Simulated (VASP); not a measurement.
Runs of VASP 6.6.1 on ScIn. The cell holds a slab with vacuum, 6 atoms: a = 3.195 Å, b = 3.195 Å, c = 25.949 Å, α = 90.00°, β = 90.00°, γ = 90.00°. 

```csv
level,potentials or basis,gap on the mesh (eV),largest force (eV/Å),work function (eV)
PBEsol,"VASP PAW PBE potentials, release 64 (In_d, Sc_sv)",none,0.44,3.79
RPBE,"VASP PAW PBE potentials, release 64 (In_d, Sc_sv)",none,0.32,3.66
revPBE,"VASP PAW PBE potentials, release 64 (In_d, Sc_sv)",none,0.32,3.66
PW91,"VASP PAW PBE potentials, release 64 (In_d, Sc_sv)",none,(b),3.77
LDA,"VASP PAW LDA potentials, release 64 (In_d, Sc_sv)",none,0.60,(a)
```

Alike in all rows: task work function; no spin polarisation; cell as given; k mesh 6 × 6 × 1; cutoff (eV) 520; smearing fermi-dirac 0.05 eV.

Problem. Fill in the values left out.

Solution. (a) 3.91; (b) 0.31.

Caveats: the PAW data sets were made with another functional, which shifts forces and pressure a little (some runs).

A k mesh can miss the band edges, and the runs leave out spin-orbit coupling on In.

A gap of «none» marks a metal or a gap under the smearing width.

Runs at the PBE level aren't shown here.

Run times: 5 timed runs behind this took 4.4 to 7.7 min of wall time each (median 5.5 min), on one MPI rank of Intel Xeon Platinum 8175M (Skylake/Cascade Lake). Launch command: `mpirun -np 1 vasp_std > vasp.out`. The hosts were shared with other jobs.
